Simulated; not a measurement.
**GaAs (F-43m), an elastic constant from a strain scan**

Theory: DFT r2SCAN, scalar-relativistic, plane waves, PAW. Cutoff 500 eV, Γ-centred 8×8×8 k-points, Gaussian smearing of 0.05 eV. No spin polarisation. Energies are free energies at this smearing, counted from the undisturbed cell; pressure is positive in compression.

Zero of the scan (as given, not relaxed at this level; it stands at 0.5 GPa):

```
Ga As
1.0
     0.00000    2.82685    2.82685
     2.82685    0.00000    2.82685
     2.82685    2.82685    0.00000
Ga As
1 1
Direct
  0.00000 0.00000 0.00000
  0.75000 0.75000 0.75000
```

The cell is strained by ε times the Voigt pattern (1, -1, 0, 0, 0, 0) (xx, yy, zz, yz, xz, xy; engineering shear) with fractional coordinates fixed. The cell holds 2 atoms in V0 = 45.18 Å³. The stress column is τ = (1/V0) dE/dε, got from the stress tensor σ (compression positive) at each point as −det(1 + εP) σ : P(1 + εP)⁻¹, with P the pattern as a tensor.

| ε | ΔE (meV/atom) | τ (GPa) |
| --- | --- | --- |
| -0.0175 | 2.943 | -2.383 |
| -0.0150 | 2.162 | -2.043 |
| -0.0125 | 1.503 | -1.703 |
| -0.0100 | 0.961 | -1.362 |
| -0.0075 | 0.542 | -1.022 |
| -0.0050 | 0.241 | -0.681 |
| -0.0025 | 0.060 | -0.341 |
| 0.0000 | 0.000 | 0.000 |
| 0.0025 | 0.060 | 0.341 |
| 0.0050 | 0.241 | 0.681 |
| 0.0075 | 0.542 | 1.022 |
| 0.0100 | 0.961 | 1.362 |
| 0.0125 | 1.503 | 1.703 |
| 0.0150 | 2.162 | 2.043 |
| 0.0175 | 2.943 | 2.383 |
| 0.0200 | ? | ? |

**Question.** Which combination of elastic constants does this scan measure, and how large is it?

**Answer.** For small ε, τ = τ0 + Kε with K = pᵀCp, which for this pattern is 2(C11 − C12) in the cubic axes. The parabola through τ at ε = -0.0025, 0 and 0.0025 has slope K = 136 GPa at zero. The energies per cell, E = NΔE, of the wider pair ε = ±0.0175 give K = 2[E(ε₊)/ε₊ − E(ε₋)/ε₋]/[(ε₊ − ε₋)V0] = 136 GPa, in agreement.

**Question.** Predict the withheld row at ε = 0.0200 from the harmonic law, and compare.

**Answer.** ΔE = V0(τ0 ε + Kε²/2)/N = 3.842 meV/atom and τ = 2.72 GPa. The calculation gives 3.842 meV/atom and 2.72 GPa, a miss of 0.01 meV/atom at most, so the harmonic law still holds here.

Timing: 9 of the runs behind this (r2SCAN single point; inputs of 2 atoms) took 21 to 35 s of wall time each (median 28 s), on one thread of AMD EPYC (Zen 3) or Intel Xeon at 2.5 GHz (Skylake/Cascade Lake). Launch command: `dft run input.yaml --threads 1 --pin off --max-ram 2560MiB --backend cpu --events-out ev --progress --plain --runs-dir out`. The hosts were shared, and the program was a development build.
